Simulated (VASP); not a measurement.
TiBr2:

```
Br Ti
1.0
     3.62900    0.00000    0.00000
    -1.81450    3.14281    0.00000
     0.00000    0.00000    6.49200
Br Ti
2 1
Direct
  0.66667 0.33333 0.75000
  0.33333 0.66667 0.25000
  0.00000 0.00000 0.00000
```

- Program: VASP 6.6.1
- Task: single point
- Functional: PBE
- Potentials or basis: VASP PAW PBE potentials, release 64 (Br, Ti_sv)
- Cutoff: 520 eV
- k mesh: 8 × 8 × 4
- Occupations: fermi-dirac, width 0.05 eV
- Spin: no spin polarisation

On this cell: pressure -0.9 GPa; largest force 0.101 eV/Å; band gap on the k mesh none (metal or under the smearing width).

The same run follows on a disturbed copy (atoms moved at random, drawn with an rms of 0.05 Å):

```
Br Ti
1.0
     3.62900    0.00000    0.00000
    -1.81450    3.14281    0.00000
     0.00000    0.00000    6.49200
Br Ti
2 1
Direct
  0.68035 0.33702 0.74900
  0.32742 0.64775 0.25329
  0.00309 0.99564 0.99782
```

Problem. What changes?

Solution. The energy (extrapolated to zero smearing) moves by +4.2 meV/atom; pressure -1.2 GPa; largest force 0.336 eV/Å; band gap on the k mesh none (metal or under the smearing width).

Forces in eV/Å, atoms in the order of the input:
```
Br  -0.086 -0.102  0.084
Br   0.024  0.162 -0.294
Ti   0.062 -0.060  0.210
```

Stress tensor (GPa, compression positive):
```
-2.49 -0.18  0.36
-0.18 -1.69  0.88
 0.36  0.88  0.45
```

Caveats: the cell's inner coordinates are idealised or old, which leaves forces on the atoms; semilocal functionals often make such compounds metallic where correlation or magnetic order opens a gap, which also shifts bond lengths; this functional lacks dispersion, which binds the layers, so the pressure and a relaxed spacing across them are unreliable (some runs).

Time and hardware: of two timed runs behind this (PBE single point; inputs of 3 atoms), the shorter needed 48 s of wall time and the longer 2.6 min, on one MPI rank of Intel Xeon Platinum 8488C (Sapphire Rapids). Launch command: `mpirun -np 1 vasp_std > vasp.out`. The hosts were shared with other jobs.
